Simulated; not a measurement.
YbS:

```xyz
2
Lattice="0.0000 2.8385 2.8385 2.8385 0.0000 2.8385 2.8385 2.8385 0.0000" Properties=species:S:1:pos:R:3 pbc="T T T"
Yb    2.8385    2.8385    2.8385
S     0.0000    0.0000    0.0000
```

Alike in all runs: program unnamed; functional PBEsol; potentials or basis built-in PAW; cutoff 420 eV (not typed: the program's choice for these potentials); k mesh 7 × 7 × 7; occupations fermi-dirac, width 0.05 eV.

Starts and where they ended:

```csv
start,free energy over the lowest (meV/atom),net moment (μB),site or absolute moments (μB),gap
"collinear spin, program default start; fixed moment 0",0.0,0.00,-,-
"collinear spin, ferromagnetic start of up to 1.2 μB; fixed moment 1.2",495.0,1.20,Yb +0.73; S +0.08,-
"collinear spin, ferromagnetic start of up to 1 μB; fixed moment 1",343.6,1.00,Yb +0.62; S +0.05,-
"collinear spin, ferromagnetic start of up to 0.2 μB; fixed moment 0.2",12.3,0.20,Yb +0.15; S +0.00,-
"collinear spin, ferromagnetic start of up to 1.5 μB; fixed moment 1.5",759.5,1.50,Yb +0.88; S +0.14,-
"collinear spin, ferromagnetic start of up to 2 μB; fixed moment 2",1277.5,2.00,Yb +1.07; S +0.27,-
"collinear spin, ferromagnetic start of up to 0.8 μB; fixed moment 0.8",220.0,0.80,Yb +0.51; S +0.04,-
"collinear spin, ferromagnetic start of up to 0.5 μB; fixed moment 0.5",86.6,0.50,Yb +0.33; S +0.02,-
```

All polarised runs hold their moment fixed, so the table maps the energy against it. A still lower state may exist.

Caveats: spin-orbit coupling is left out, which moves the levels of the heavy elements; the total moment is fixed, so each spin has its own Fermi level; without U or exact exchange the f levels are misplaced, which can shift volumes.

Timing: 8 timed runs behind this (PBEsol single point; inputs of 2 atoms) took 1 to 2.7 s of wall time each (median 1.9 s), on 2 threads of Arm Neoverse V2. Launch command: `dft run input.yaml --threads 2 --pin off --max-ram 5632MiB --backend cpu --events-out ev --progress --plain --runs-dir out`. The hosts were shared with other jobs. The program was a development build.
